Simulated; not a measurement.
The system is MgSe.

```
CELL_PARAMETERS angstrom
0.00000 2.72550 2.72550
2.72550 0.00000 2.72550
2.72550 2.72550 0.00000
ATOMIC_POSITIONS crystal
Se 0.50000 0.50000 0.50000
Mg 0.00000 0.00000 0.00000
```

Base run:

```yaml
Program: an electronic-structure code
Functional: PBEsol
Potentials_or_basis: all-electron LAPW, scalar-relativistic
Cutoff: 192 eV
Density_cutoff: 767 eV
Basis_error_allowed: 0.001 eV/atom
k_mesh: 8 × 8 × 8
Occupations: fermi-dirac, width 0.05 eV
Spin: no spin polarisation
```

Its results: band gap on the k mesh 1.77 eV, indirect (least direct gap 2.50 eV); pressure -0.1 GPa.

After a change of settings the same cell gave: band gap on the k mesh 1.66 eV, indirect (least direct gap 2.38 eV); pressure -2.1 GPa. Which change was it?
A. functional from PBEsol to PBE; occupations from fermi-dirac, width 0.05 eV to gaussian, width 0.1 eV
B. functional from PBEsol to r2SCAN
C. functional from PBEsol to LDA
D. potentials or basis from all-electron LAPW, scalar-relativistic to all-electron PAW datasets made for the crystal; k mesh from 8 × 8 × 8 to 6 × 6 × 6

C.

LDA binds more tightly than PBEsol, so the same cell stands under less pressure.

Not every run made on this cell is shown here.

Wall-clock times with 2 atoms in the input: PBEsol single point (2 runs), 1.1 to 2.4 s each on 1 to 2 threads; PBE single point, 3.7 s on one thread; LDA band structure, 6.7 s on one thread; r2SCAN band structure, 8.4 s on one thread. They ran on various Arm Neoverse and Intel Xeon processors. This isn't a like-for-like benchmark. The hosts were shared, and the program was a development build.
